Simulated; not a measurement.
Crystal: ScIr2.

```
CELL_PARAMETERS angstrom
0.00000 3.67400 3.67400
3.67400 0.00000 3.67400
3.67400 3.67400 0.00000
ATOMIC_POSITIONS crystal
Ir 0.12500 0.62500 0.12500
Ir 0.12500 0.12500 0.62500
Ir 0.62500 0.12500 0.12500
Ir 0.12500 0.12500 0.12500
Sc 0.75000 0.75000 0.75000
Sc 0.50000 0.50000 0.50000
```

- Program: an electronic-structure code
- Task: single point
- Functional: PBE
- Potentials or basis: built-in PAW
- Cutoff: 420 eV (not typed: the program's choice for these potentials)
- k mesh: 6 × 6 × 6
- Occupations: fermi-dirac, width 0.05 eV
- Spin: no spin polarisation

On this cell: pressure 5.2 GPa; largest force zero by symmetry; band gap on the k mesh none (metal or under the smearing width).

The same run follows on a disturbed copy (atoms moved at random, drawn with an rms of 0.05 Å):

```xyz
6
Lattice="0.0000 3.6740 3.6740 3.6740 0.0000 3.6740 3.6740 3.6740 0.0000" Properties=species:S:1:pos:R:3 pbc="T T T"
Ir    2.7270    0.8359    2.7819
Ir    2.7928    2.7717    0.9144
Ir    0.8701    2.7846    2.8045
Ir    0.9459    0.9351    0.9324
Sc    5.5029    5.5155    5.5374
Sc    3.6909    3.6812    3.6822
```

Question: What changes?

Answer: The energy (extrapolated to zero smearing) moves by +27.9 meV/atom; pressure 6.4 GPa; largest force 2.293 eV/Å; band gap on the k mesh none (metal or under the smearing width).

Forces in eV/Å, atoms in the order of the input:
```
Ir  -0.662  1.531 -0.578
Ir  -0.950 -0.756  1.751
Ir   1.754 -0.933 -1.144
Ir  -0.004  0.430  0.087
Sc   0.032 -0.146 -0.132
Sc  -0.170 -0.127  0.016
```

Stress tensor (GPa, compression positive):
```
 6.52 -0.34 -0.59
-0.34  6.18 -0.31
-0.59 -0.31  6.44
```

Time and hardware: of two timed runs behind this (PBE single point; inputs of 6 atoms), the shorter took 0.72 s of wall time and the longer 8.5 s, on 2 threads of AMD EPYC 9B45 (Zen 5). Launch command: `dft run input.yaml --threads 2 --pin off --max-ram 5120MiB --backend cpu --events-out ev --progress --plain --runs-dir out`. The hosts were shared with other jobs. The program was a development build.
